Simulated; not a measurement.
A plane-wave DFT run (scalar-relativistic PAW potentials unless the input names others): input and command.

```yaml
crystal:
  lattice:
    - [6.0441185296, 0.0, 0.0]
    - [-3.0220592648, 5.2343601901, 0.0]
    - [0.0, 0.0, 4.9821392919]
  atoms:
    - { symbol: Rb, position: [0.3333333333, 0.6666666667, 0.7123239237] }
    - { symbol: Rb, position: [0.6666666667, 0.3333333333, 0.2876760763] }
    - { symbol: Rh, position: [0.0, 0.0, 0.0], spin: 0.6 }
    - { symbol: F, position: [0.8457556159, 0.1542443841, 0.7835303536] }
    - { symbol: F, position: [0.8457556159, 0.6915112319, 0.7835303536] }
    - { symbol: F, position: [0.3084887681, 0.1542443841, 0.7835303536] }
    - { symbol: F, position: [0.1542443841, 0.8457556159, 0.2164696464] }
    - { symbol: F, position: [0.1542443841, 0.3084887681, 0.2164696464] }
    - { symbol: F, position: [0.6915112319, 0.8457556159, 0.2164696464] }
basis:
  ecutwfc: 420
kpoints:
  mp_grid: { grid: [0, 6, 8] }
hamiltonian:
  xc: pbe
scf:
  occupations: { method: gaussian, width: 0.1 }
  max_iter: 80
output:
  forces: true
  eigenvalues: true
  stress: true
magnetization:
  spin_polarized: true
relax:
  adjacent_minimum: "off"
  f_tol: 0.01
  max_steps: 80
  cell: { stress_tol: 0.05 }
```

```bash
dft run input.yaml --threads 1 --pin off --max-ram 2560MiB --backend cpu --events-out ev --progress --plain --runs-dir out
```

Task: Will this input run?

Result: The program refuses it, because of a mesh with a zero (kpoints.mp_grid.grid: [6, 6, 8] → [0, 6, 8]). With the sound run's settings it is accepted.

Abridged log:
```
Error: invalid value for `kpoints.mp_grid.grid`: each dimension must be in 1..=255
```